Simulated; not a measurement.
C2H5OH on a (001) slab of Ta₂C (P-3m1 (No. 164)), 6 planes, outer planes Ta (top) and Ta (bottom), 1 a cell of 33.2 Å², relaxed and still whole (its atoms last):

```xyz
33
Lattice="6.1952 0.0000 0.0000 -3.0976 5.3652 0.0000 0.0000 0.0000 28.7344" Properties=species:S:1:pos:R:3 pbc="T T T"
Ta    1.5488    0.8942    8.0000
Ta    0.0000    3.5768    8.0000
Ta    4.6464    0.8942    8.0000
Ta    3.0976    3.5768    8.0000
C     0.0000    0.0000    9.2509
C    -1.5488    2.6826    9.2509
C     3.0976    0.0000    9.2509
C     1.5488    2.6826    9.2509
Ta    0.0000    1.7884   10.5018
Ta   -1.5488    4.4710   10.5018
Ta    3.0976    1.7884   10.5018
Ta    1.5488    4.4710   10.5018
Ta    1.5521    0.8978   12.9709
Ta   -0.0002    3.5782   12.9623
Ta    4.6424    0.8979   12.9737
Ta    3.0979    3.5677   12.9777
C     0.0002    0.0004   14.1994
C    -1.5560    2.6777   14.2260
C     3.0987    0.0113   14.2089
C     1.5576    2.6781   14.2221
Ta    0.0044    1.7847   15.4081
Ta   -1.5445    4.4802   15.4018
Ta    3.0963    1.7765   15.5122
Ta    1.5490    4.4759   15.4058
C     3.9862    2.0665   20.0402
C     4.1896    1.5735   18.6226
O     3.1178    2.0338   17.7611
H     4.7831    1.6739   20.6872
H     3.0179    1.7358   20.4381
H     4.0267    3.1642   20.0842
H     5.1549    1.9144   18.2028
H     4.1642    0.4787   18.5406
H     3.1543    3.0254   17.6519
```

Theory: DFT PBE+D3(BJ), scalar-relativistic, plane waves, PAW. Plane waves to 420 eV, a k mesh through Γ of 4×4×1 on the computed 33-atom cell and Gaussian smearing (0.10 eV); no spin polarisation. The cell repeats along c with a dipole correction in the vacuum.

It binds with 1.14 eV a molecule against the clean slab and the free molecule (no zero-point or thermal terms); its shortest contact is O–Ta 2.26 Å. Take first-order desorption with no barrier to adsorption, no reaction on the face and an assumed prefactor of 10^13 s⁻¹.

Q: How long does a molecule stay at 300 K?

A: τ = ν⁻¹·exp(E/k_BT) with k_BT = 0.0259 eV: E/k_BT = 44.1, so τ ≈ 1×10^6 s. It outlasts a purge of seconds.

Q: Where does its peak lie in a desorption experiment heated at 5 K/s?

A: The peak obeys E/(k_B·T_p²) = (ν/β)·exp(−E/k_BT_p). Solving gives T_p ≈ 427 K (E/k_BT_p = 30.9). An error of 0.1 eV in E moves it by about 37 K, and larger molecules have larger prefactors, which lowers it.

Q: Is this physisorption or chemisorption?

A: The tightest contact, O–Ta 2.26 Å, is 0.96 times the sum of covalent radii, and deformation and lateral interaction add up to +0.08 eV. This is chemisorption.

The molecule may also break up before it leaves, which wasn't tried.

Wall-clock times, where recorded: PBE+D3(BJ) cell relaxation (3 atoms), 17 s; PBE+D3(BJ) single point (3 runs, 9 to 33 atoms), 4.8 to 47 s each; PBE+D3(BJ) relaxation (4 runs, 9 to 33 atoms), 35 s to 49 min each. They ran on 4 threads of AMD EPYC 7R43 (Zen 3) or Arm Neoverse V2. Launch command of the longest: `dft run input.yaml --threads 4 --pin off --max-ram 10240MiB --backend cpu --events-out ev --progress --plain --runs-dir out`. The times give a sense of scale, and aren't a controlled comparison. The hosts were shared, so the times are rough. The program was a development build.
